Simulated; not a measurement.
CrAgO2

The computed numbers are results of PBE+U (U_eff = 3.7 eV on Cr 3d), scalar-relativistic (collinear spin) in a plane-wave PAW code at 420 eV, 10×10×10 k-mesh, Gaussian smearing of 0.05 eV. The datasets are the program's generated set soft_2.

```
Cr Ag O
1.0
     1.52568    0.88085    6.19979
    -1.52568    0.88085    6.19979
     0.00000   -1.76170    6.19979
Cr Ag O
1 1 2
Direct
  0.50000 0.50000 0.50000
  0.00000 0.00000 0.00000
  0.11333 0.11333 0.11333
  0.88667 0.88667 0.88667
```

The chain of runs began from a cell as deposited in COD, expanded in volume.

Magnetic state: ferromagnetic, site spin moments Cr 2.53; O -0.05 μB.

The cell is relaxed to zero pressure at this level.

Elastic constants come from the stress of slightly strained cells with relaxed atoms, in GPa, Voigt order xx, yy, zz, yz, xz, xy in the Cartesian frame of the vectors above.

```
228.1  68.7  86.5  -1.3   0.0   0.0
 68.7 228.1  86.5   1.3   0.0   0.0
 86.5  86.5 362.1   0.0   0.0   0.0
 -1.3   1.3   0.0  19.0   0.0   0.0
  0.0   0.0   0.0   0.0  19.0  -1.3
  0.0   0.0   0.0   0.0  -1.3  79.7
```

Q: Work out the Voigt, Reuss and Hill moduli.

A: Voigt: K = (C11 + C22 + C33 + 2(C12 + C13 + C23))/9 = 145 GPa, G = (C11 + C22 + C33 − C12 − C13 − C23 + 3(C44 + C55 + C66))/15 = 62 GPa. Reuss, from the compliances S = C⁻¹: K = 137 GPa, G = 36 GPa. Hill means: K = 141 GPa, G = 49 GPa.

Q: And Young's modulus, Poisson's ratio, Pugh's ratio and the anisotropy?

A: E = 9KG/(3K + G) = 131 GPa, ν = (3K − 2G)/(6K + 2G) = 0.34, K/G = 2.88 (over the 1.75 that Pugh's rule, made for metals, takes as the line between brittle and ductile), universal anisotropy index 5G_V/G_R + K_V/K_R − 6 = 3.7. The eigenvalues of C are 19.0, 19.0, 80, 159, 203, 456 GPa, all positive.

Q: What sound velocities and Debye temperature follow for a polycrystal?

A: With a density of 6.373 g/cm³ (mean mass 48.0 u, 12.50 Å³/atom), K = 140.8 and G = 48.9 GPa from the unrounded constants, v_l = √((K + 4G/3)/ρ) = 5690 m/s and v_t = √(G/ρ) = 2770 m/s. The mean [(1/v_l³ + 2/v_t³)/3]^(−1/3) is 3110 m/s, and θ_D = (ħ/k_B)(6π²/V)^(1/3) v_m ≈ 400 K, with V the volume an atom. This is the low-temperature, elastic estimate.

The equation of state, an independent route, gives B0 = 137 GPa; its match is the Reuss value, 137 GPa, which holds for uniform pressure.

Run time: 4.7 min on 4 threads of Arm Neoverse V1 (shared host), peak memory 1.3 GiB.

With a Hubbard U or exact exchange the result depends on the state in which the open shell ends, and a lower one can't be excluded. Site moments are of spin, integrated over atomic spheres.
